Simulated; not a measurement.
# InGaAs₂ (P-4m2), two-dimensional strain map

Method: DFT r2SCAN, scalar-relativistic, plane waves, PAW. The runs took a 500 eV cutoff, a Γ-centred 8×8×6 mesh and Gaussian smearing (0.03 eV). No spin polarisation. Energies are free energies at this smearing, counted from the undisturbed cell; pressure is positive in compression.

Zero of the scan (relaxed at this level; it needn't be the usual structure):

```xyz
4
Lattice="4.1533 0.0000 0.0000 0.0000 4.1533 0.0000 0.0000 0.0000 5.9223" Properties=species:S:1:pos:R:3 pbc="T T T"
In    0.0000    0.0000    2.9612
Ga    2.0766    2.0766    0.0000
As    2.0766    0.0000    4.5595
As    0.0000    2.0766    1.3628
```

The cell is strained by p along both x and y and by q along z, fractional coordinates fixed. Points are written (p, q).

Energy above the undisturbed cell in meV/atom (a dash: not computed):

| p \ q | -0.050 | -0.025 | 0.000 | 0.025 | 0.050 |
| --- | --- | --- | --- | --- | --- |
| -0.050 | 137.6 | 93.9 | 64.1 | 47.6 | ? |
| -0.025 | ? | – | 14.9 | – | – |
| 0.000 | 20.4 | – | 0.0 | – | ? |
| 0.050 | 34.3 | – | 50.4 | – | 95.8 |

(1) Fill in the withheld energies.

Answers

(1) (-0.050, 0.050): 43.4; (-0.025, -0.050): 59.5; (0.000, 0.050): 19.0.

Time and hardware: 13 of the runs behind this (r2SCAN single point; inputs of 4 atoms) took 19 to 98 s of wall time each (median 21 s), on 1 to 2 threads of Arm Neoverse V2 or Intel Xeon at 2.5 GHz (Skylake/Cascade Lake). The hosts were shared with other jobs. The program was a development build.
